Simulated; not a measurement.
Write the native input for the program that does the following.

* Task: single point
* Functional: PBEsol
* Potentials or basis: built-in PAW
* Cutoff: 420 eV (not typed: the program's choice for these potentials)
* k mesh: 10 × 10 × 10
* Occupations: fermi-dirac, width 0.05 eV
* Spin: no spin polarisation

Crystal: TaMoW.

```
W Ta Mo
1.0
     0.00000    2.28605    6.74685
     1.60195    0.00000    6.74685
     1.60195    2.28605    0.00000
W Ta Mo
1 1 1
Direct
  0.34486 0.32676 0.65772
  0.67175 0.66164 0.32236
  0.98016 0.01223 0.99955
```

The cell comes from a database or a generator and needn't be the stable form of this composition.

The cell isn't the ideal one: atoms moved at random, drawn with an rms of 0.05 Å.

One way to write it, as run:

input.yaml

```yaml
crystal:
  lattice:
    - [0.0, 2.28605429, 6.74685179]
    - [1.60194805, 0.0, 6.74685179]
    - [1.60194805, 2.28605429, 0.0]
  atoms:
    - { symbol: W, position: [0.344863, 0.326763, 0.657717] }
    - { symbol: Ta, position: [0.671748, 0.661644, 0.322363] }
    - { symbol: Mo, position: [0.98016, 1.012232, -0.000454] }
hamiltonian:
  xc: pbesol
  pseudopotentials: { kind: paw }
kpoints:
  mp_grid: { grid: [10, 10, 10] }
scf:
  occupations: { method: fermi_dirac, width: 0.05 }
output:
  forces: true
  stress: true
  eigenvalues: true
```

Potentials or basis: built-in PAW.

Command:

```bash
$ dft run input.yaml --threads 2 --pin off --max-ram 5632MiB --backend cpu --events-out ev --progress --plain --runs-dir out
```

It gave:

- Pressure: -5.7 GPa
- Largest force: 0.506 eV/Å
- Band gap on the k mesh: none (metal or under the smearing width)

Caveat: the PAW data sets come from PBE, with cores solved anew for the run's functional, which leaves a small shift of forces and pressure.

It took 24 s on 2 threads of Arm Neoverse V2, with other jobs on the host, peak memory 0.8 GiB.
